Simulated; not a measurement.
**Germanium, diamond under revPBE: structure, energy and stiffness**

Aim: take germanium in the diamond structure, relax it, solve it on a dense k-mesh, switch on spin-orbit coupling, then scale the cell to 7 volumes from 88 to 112 % of the relaxed one and try a fit of the equation of state. The k-meshes are 5×5×5 for the relaxation; 9×9×9 for the dense run; 7×7×7 for spin-orbit coupling; 9×9×9 for the volumes. The starting cell is the deposited one, from the Crystallography Open Database.

Method: DFT revPBE, plane waves (420 eV) with PAW, scalar-relativistic; the PAW data stem from PBE, with regenerated cores.

**1. The system as given**

Symmetry: Fd-3m, No. 227, cubic system. Conventional cell: a = 5.657 Å, b = 5.657 Å, c = 5.657 Å, α = 90.00°, β = 90.00°, γ = 90.00°. Ge (site symmetry -43m) is surrounded by 4 Ge at 2.45 Å.

Structure file:

```cif
data_structure
_symmetry_space_group_name_H-M 'Fd-3m:1'
_symmetry_Int_Tables_number 227
_cell_length_a 5.6574
_cell_length_b 5.6574
_cell_length_c 5.6574
_cell_angle_alpha 90.000
_cell_angle_beta 90.000
_cell_angle_gamma 90.000
_cell_volume 181.07
loop_
_atom_site_label
_atom_site_type_symbol
_atom_site_symmetry_multiplicity
_atom_site_Wyckoff_symbol
_atom_site_fract_x
_atom_site_fract_y
_atom_site_fract_z
_atom_site_occupancy
Ge1 Ge 8 a 0.50000 0.00000 0.50000 1
```

**2. Relaxing cell and atoms**

input.yaml

```yaml
crystal:
  lattice:
    - [0.0, 2.82868, 2.82868]
    - [2.82868, 0.0, 2.82868]
    - [2.82868, 2.82868, 0.0]
  atoms:
    - { symbol: Ge, position: [0.5, 0.5, 0.5] }
    - { symbol: Ge, position: [0.75, 0.75, 0.75] }
hamiltonian:
  xc: revpbe
  pseudopotentials:
    kind: paw
    paw:
      Ge: "pseudopotentials/Ge.paw"
basis:
  ecutwfc: 420
  fft_grid_basis: typed
kpoints:
  mp_grid: { grid: [5, 5, 5], shift: [0, 0, 0] }
magnetization:
  spin_polarized: false
scf:
  occupations: { method: fermi_dirac, width: 0.05 }
relax:
  max_steps: 60
  f_tol: 0.01
  cell: {}
```

After this run come: Dense single point; Spin-orbit coupling switched on; At 88 % of the relaxed volume; At 92 % of the relaxed volume; At 96 % of the relaxed volume; At 100 % of the relaxed volume; At 104 % of the relaxed volume; At 108 % of the relaxed volume; At 112 % of the relaxed volume.

Before running it: what results should come out? Wanted: space group; conventional cell; volume; shortest distance; gap on the mesh; V₀, B₀, B₀′.

**Answer**, as computed:

| quantity | value |
| --- | --- |
| space group (spins left aside) | Fd-3m (No. 227) |
| conventional cell | a = 5.811 Å |
| volume | 24.529 Å³/atom |
| shortest distance | 2.516 Å |
| against the deposited volume | +8.4 % (22.633 Å³/atom) |
| gap on the mesh | none (levels filled in part) |
| V₀, B₀, B₀′ | 24.394 Å³/atom, 55 GPa, 4.9 |

Against experiment, revPBE misses the volume by +8.4 %. Cells that are too large are usual for this functional. No gap shows: it is a metal or semimetal at this level. The total energy of the spin-orbit run (on a coarser mesh) lies -92 meV/atom from the scalar one; mesh and treatment of the core enter this figure, so it is no spin-orbit energy. B₀ comes out at 55 GPa. The compound has a measured gap of 0.807 eV (direct; 300 K; “Electronic and optical properties of SixGe1-x-ySny alloys lattice-matched to Ge”, 2021, arxiv:2109.02782); a metallic result here is the functional's error, not the solid's nature.

**Sources of the measured values.**

The values are for bulk germanium in the cubic diamond structure (Fd-3m); all but the Raman line are taken from reference works and serve as general guides rather than fine tests. The room-temperature lattice constant is 0.5658 nm [5] and the density at 298 K is 5.3234 g/cm³ [6]; the two agree to within 0.1%. At room temperature the linear thermal expansion coefficient is 5.8 × 10⁻⁶ /K and the specific heat is 0.31 J/(g K) [7]. The room-temperature elastic constants are C11 = 1.289, C12 = 0.483 and C44 = 0.671, in units of 10¹² dyn/cm² [3]. Coherent inelastic neutron scattering at room temperature puts the zone-centre optical phonon at 9.02 ± 0.02 THz [1]. Micro-Raman scattering with 488 nm excitation gives 301 cm⁻¹ for the same mode in a bulk reference sample [8], which agrees within the neutron uncertainty. At X the neutron frequencies are 2.38 ± 0.02 THz (TA), 7.14 ± 0.02 THz (the degenerate LA/LO mode) and 8.17 ± 0.03 THz (TO) [1]. At L they are 1.87 ± 0.02 THz (TA), 6.63 ± 0.04 THz (LA), 7.27 ± 0.02 THz (the optical mode of L1 symmetry) and 8.55 ± 0.03 THz (TO) [1].

The fundamental gap is indirect, from Γ8 to L6, and magnetotransmission at 1.5 K gives 0.744 ± 0.001 eV [4]. The 1S indirect exciton, measured at 2.1 and 5.1 K, lies at 0.74046 ± 0.00003 eV [4], lower by the exciton binding energy of roughly 4 meV, so it is not itself the band gap. The direct gap at Γ, from magnetoabsorption, is 0.898 ± 0.001 eV at 1.5 K and 0.805 ± 0.001 eV at 293 K [4], a fall of 0.093 eV on warming. Electroreflectance at 10 K gives a valence-band spin-orbit splitting of 0.297 eV [4]. A static calculation without spin-orbit coupling misses the rise of the valence-band top by a third of this splitting, about 0.1 eV, as well as the zero-point lowering of the gaps, and both omissions make its gaps larger. The pressure coefficients are 5 × 10⁻⁶ eV cm²/kgf for the indirect gap and 12 × 10⁻⁶ eV cm²/kgf for the direct gap [9], or about 0.05 and 0.12 eV/GPa. The static dielectric constant at room temperature is 16.0 [7].

Cyclotron and magnetophonon resonance over 30–100 K give electron masses at the L minimum of 0.0807 ± 0.0008 m0 (transverse) and 1.57 ± 0.03 m0 (longitudinal) [2]. At 30 K the electron mass at Γ is 0.0380 ± 0.0005 m0 from piezomagnetoreflectance, and the split-off hole mass is 0.095 ± 0.007 m0 from piezomagnetoabsorption [2]. Cyclotron resonance at 4 K, with the field along [100], [110] and [111] in turn, gives heavy-hole masses of 0.284 ± 0.001, 0.352 ± 0.004 and 0.376 ± 0.001 m0, and light-hole masses of 0.0438 ± 0.0003, 0.0430 ± 0.0003 and 0.0426 ± 0.0002 m0 [2]. These hole masses describe orbits around the field direction, not the band curvature along it.

Sources

[1] a printed reference work, on heat capacities and phonon frequencies of group IV semiconductors
[2] a printed reference work, on effective masses and transport in group IV semiconductors
[3] a printed reference work, on silicon and semiconductor properties for mechanical sensors
[4] a printed reference work, on band gaps and excitons of Group IV semiconductors
[5] a printed reference work, on introduction to compound semiconductors and their properties
[6] a printed reference work, on unit conversions and silicon and germanium properties
[7] a printed reference work, on semiconductor property tables for germanium, silicon, gallium arsenide
[8] "Defect-free high Sn-content GeSn on insulator grown by rapid melting growth" (2016, doi:10.1038/srep38386)
[9] a printed reference work, on pressure dependence of semiconductor energy gaps

“Electronic and optical properties of SixGe1-x-ySny alloys lattice-matched to Ge”, 2021, arxiv:2109.02782 reports, for a bulk crystal of Ge at 300 K: band gap 0.807 eV (direct).

Cost: 10 timed runs behind this (inputs of 2 atoms) needed 1.6 to 4.7 s of wall time each (median 1.9 s), on one thread (processor not recorded). Among them: revPBE equation of state (7 runs), 1.6 to 2.8 s each; revPBE relaxation, 3.7 s. Each time covers all that its run computed. The program was a development build.
